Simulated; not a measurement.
Cd2TeSe:

```
CELL_PARAMETERS angstrom
4.49985 0.00000 0.00000
0.00000 4.49985 0.00000
0.00000 0.00000 6.32643
ATOMIC_POSITIONS crystal
Te 0.00000 0.00000 0.50000
Cd 0.00000 0.50000 0.23232
Cd 0.50000 0.00000 0.76768
Se 0.50000 0.50000 0.00000
```

The cell comes from a database or a generator and needn't be the stable form of this composition.

Base run:

* Program: an electronic-structure code
* Functional: PBE0
* Potentials or basis: built-in PAW
* Cutoff: 420 eV (not typed: the program's choice for these potentials)
* k mesh: 4 × 4 × 4
* Occupations: fermi-dirac, width 0.05 eV
* Spin: no spin polarisation

Its results: band gap on the k mesh 1.92 eV, direct; pressure 0.0 GPa; largest force 0.016 eV/Å.

**Question.** The run is repeated on the same cell with these changes: functional from PBE0 to HSE06. What comes out?

**Answer.** Band gap on the k mesh 1.31 eV, direct; pressure 0.1 GPa; largest force 0.015 eV/Å.

Caveats: spin-orbit coupling is left out, which moves the levels of the heavy elements; the PAW data sets come from PBE, with cores solved anew for the run's functional, which leaves a small shift of forces and pressure; the thresholds are loose for stress.

Wall times with 4 atoms in the input: PBE0 band structure, 71 s; HSE06 band structure, 78 s. They ran on one NVIDIA H100 GPU, with 2 threads of AMD EPYC 7R13 (Zen 3). This isn't a like-for-like benchmark. The hosts were shared, and the program was a development build.
